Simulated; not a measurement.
A plane-wave DFT run (scalar-relativistic PAW potentials unless the input names others): input and command.

```yaml
crystal:
  lattice:
    - [0.0, 2.2744067431, 2.2744067431]
    - [2.2744067431, 0.0, 2.2744067431]
    - [2.2744067431, 2.2744067431, 0.0]
  atoms:
    - { symbol: Xx, position: [0.0, 0.0, 0.0] }
    - { symbol: O, position: [0.25, 0.25, 0.25] }
basis:
  ecutwfc: 420
kpoints:
  mp_grid: { grid: [14, 14, 14] }
hamiltonian:
  xc: pbesol
scf:
  occupations: { method: gaussian, width: 0.02 }
  max_iter: 75
output:
  forces: true
  eigenvalues: true
  stress: true
```

```bash
dft run input.yaml --threads 2 --pin off --max-ram 5120MiB --backend cpu --events-out ev --progress --plain --runs-dir out
```

Question: Will this input run?

Answer: The program refuses it, because of an unknown element (crystal.atoms[0].symbol: "Zn" → "Xx"). With the sound run's settings it is accepted.

Abridged log:
```
Error: YAML parse error: error: line 7 column 17: `Xx` is not an element symbol (H … Og, case-exact)
 --> <input>:7:17
  |
5 |     - [2.2744067431, 2.2744067431, 0.0]
6 |   atoms:
7 |     - { symbol: Xx, position: [0.0, 0.0, 0.0] }
  |                 ^ `Xx` is not an element symbol (H … Og, case-exact)
8 |     - { symbol: O, position: [0.25, 0.25, 0.25] }
9 | basis:
  |
```